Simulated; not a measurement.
Stress against strain in LiHg

```yaml
crystal:
  lattice:
    - [3.28700, 0.00000, 0.00000]
    - [0.00000, 3.28700, 0.00000]
    - [0.00000, 0.00000, 3.28700]
  atoms:
    - { symbol: Li, position: [0.00000, 0.00000, 0.00000] }
    - { symbol: Hg, position: [0.50000, 0.50000, 0.50000] }
```

Atom numbers follow the list: Li1, Hg2.

Conventional cell: a = 3.287 Å, b = 3.287 Å, c = 3.287 Å, α = 90.00°, β = 90.00°, γ = 90.00°. Around Li (atom 1) lie 8 Hg at 2.85 Å. Around Hg (atom 2) lie 8 Li at 2.85 Å.

The cell is COD entry 9008816, as deposited and not checked against the literature; nothing was relaxed.

No spin–orbit coupling, which matters for the heavy atoms here.

Computed with DFT, PBEsol, all-electron LAPW, scalar-relativistic.

Sampling and basis: a Γ-centred 12×12×12 k mesh, Fermi–Dirac smearing of 0.05 eV, basis error target 0.25 meV/atom, no spin polarisation.

The strain is applied along the Cartesian axes of the cell as listed (the other components stay zero). Fractional coordinates are held (clamped ions).

σ is the change of stress from the unstrained cell, whose pressure is -1.02 GPa (positive in compression); in σ tension is positive, so slopes are stress–strain coefficients at that pressure. In a metal the k mesh adds noise.

Only quantities that a quadratic follows smoothly over the whole series are listed; rougher ones are left out.

| εzz | σzz (GPa) | σxx (GPa) |
| --- | --- | --- |
| -0.0200 | -0.82 | -0.73 |
| 0.0000 | 0.00 | 0.00 |
| 0.0100 | 0.34 | 0.33 |
| 0.0200 | 0.65 | 0.64 |

(1) Fit the series and read off the stiffness at zero strain.

(2) One run, at εzz = -0.0100, is withheld. Predict its row.

Answers

(1) Least-squares fits y = p0 + p1 x + p2 x² to the rows give σzz (GPa): p1 = 36.7, p2 = -210; σxx (GPa): p1 = 34.2, p2 = -110. So C11 = 37 GPa and C12 = 34 GPa, which gives B = (C11 + 2 C12)/3 = 35 GPa.

(2) The fits give -0.39, -0.35; the run gave -0.41, -0.34.

Time and hardware: 5 timed runs behind this (inputs of 2 atoms) took 11 to 38 s of wall time each (median 26 s), on one thread of Intel Xeon 6975P-C (Granite Rapids) or Intel Xeon Platinum 8488C (Sapphire Rapids). Launch command: `dft run input.yaml --threads 1 --pin off --max-ram 3072MiB --backend cpu --events-out ev --progress --plain --runs-dir out`. The hosts were shared, and the program was a development build.
